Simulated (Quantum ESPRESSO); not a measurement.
## VH2 under changes of volume

One of the cells (6.492 Å³/atom); the others are scaled copies at fixed shape and fractional positions:

```
V H
1.0
     0.00000    2.13550    2.13550
     2.13550    0.00000    2.13550
     2.13550    2.13550    0.00000
V H
1 2
Cartesian
  0.0000 0.0000 0.0000
  3.2032 3.2032 3.2032
  1.0677 1.0677 1.0677
```

- Program: Quantum ESPRESSO 7.5
- Functional: PBE
- Potentials or basis: SSSP 1.3 efficiency PBE
- Cutoff: 816 eV
- Density cutoff: 6531 eV
- k mesh: 11 × 11 × 11
- Occupations: fermi-dirac, width 0.05 eV
- Spin: collinear spin, ferromagnetic start
- Starting moments: [2.0, 0.0, 0.0] μB

| volume (Å³/atom) | energy over the lowest point (meV/atom) | pressure (GPa) |
| --- | --- | --- |
| 6.103 | 1.03 | 3.2 |
| 6.233 | 0.00 | -0.6 |
| 6.363 | 1.89 | -4.0 |
| 6.492 | ? | ? |
| 6.622 | 13.34 | -9.9 |
| 6.752 | 22.39 | -12.4 |
| 6.882 | 33.37 | -14.6 |

Question: What does the run at 6.492 Å³/atom give?

Answer: Energy over the lowest point 6.43 meV/atom; pressure -7.1 GPa.

Worked out: A Birch-Murnaghan fit of order 3 (a polynomial in V^(-2/3)) to the other rows has its minimum at 6.21 Å³/atom with B0 = V·E''(V) = 177 GPa and B' = 4.2. It gives 6.41 meV/atom at 6.492 Å³/atom, against the run's 6.43, and -dE/dV = -7.1 GPa, against -7.1.

Energies are extrapolated to zero smearing.

Timing: 7 timed runs behind this (PBE single point; inputs of 3 atoms) took 41 to 59 s of wall time each (median 56 s), on one thread of Arm Neoverse V1. Launch command: `OMP_NUM_THREADS=1 pw.x -in pw.in > pw.out`. The hosts were shared with other jobs, which can slow a run.
